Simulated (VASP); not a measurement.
Crystal: CeGa2.

```
CELL_PARAMETERS angstrom
4.25068 0.00000 0.00000
-2.12534 3.68120 0.00000
0.00000 0.00000 4.33876
ATOMIC_POSITIONS crystal
Ce 0.00000 0.00000 0.00000
Ga 0.33333 0.66667 0.50000
Ga 0.66667 0.33333 0.50000
```

The cell comes from a database or a generator and needn't be the stable form of this composition.

- Program: VASP 6.6.1
- Task: single point
- Functional: PBE
- Potentials or basis: VASP PAW PBE potentials, release 64 (Ce, Ga_d)
- Cutoff: 520 eV
- k mesh: 7 × 7 × 6
- Occupations: fermi-dirac, width 0.05 eV
- Spin: collinear spin, ferromagnetic start
- Starting moments: [1.0, 0.0, 0.0] μB

On this cell: pressure 0.0 GPa; largest force under 0.003 eV/Å; net moment 0.77 μB per cell; site moments Ce +0.71; Ga -0.01 μB; band gap on the k mesh none (metal or under the smearing width).

The same run follows on a disturbed copy (atoms moved at random, drawn with an rms of 0.05 Å):

```
CELL_PARAMETERS angstrom
4.25068 0.00000 0.00000
-2.12534 3.68120 0.00000
0.00000 0.00000 4.33876
ATOMIC_POSITIONS crystal
Ce 0.00158 0.99656 0.01024
Ga 0.34112 0.65861 0.49368
Ga 0.67841 0.34999 0.49159
```

Question: What does the disturbed cell give?

Answer: The energy (extrapolated to zero smearing) moves by +17.7 meV/atom; pressure 0.4 GPa; largest force 0.862 eV/Å; net moment 0.78 μB per cell; site moments Ce +0.71; Ga -0.01 μB; band gap on the k mesh none (metal or under the smearing width).

Forces in eV/Å, atoms in the order of the input:
```
Ce   0.072  0.122 -0.283
Ga  -0.410  0.659  0.143
Ga   0.338 -0.781  0.140
```

Stress tensor (GPa, compression positive):
```
 2.39 -0.61 -0.06
-0.61 -0.02 -0.10
-0.06 -0.10 -1.27
```

Caveats: the magnetic or orbital state may not be the lowest; spin-orbit coupling is left out, which moves the levels of the heavy elements; without U or exact exchange the f levels are misplaced, which can close gaps and shift moments and volumes.

Run times: of two timed runs behind this (PBE single point; inputs of 3 atoms), the shorter needed 94 s of wall time and the longer 5.8 min, on one MPI rank of Intel Xeon 6975P-C (Granite Rapids). Launch command: `mpirun -np 1 vasp_std > vasp.out`. The hosts were shared with other jobs, which can slow a run.
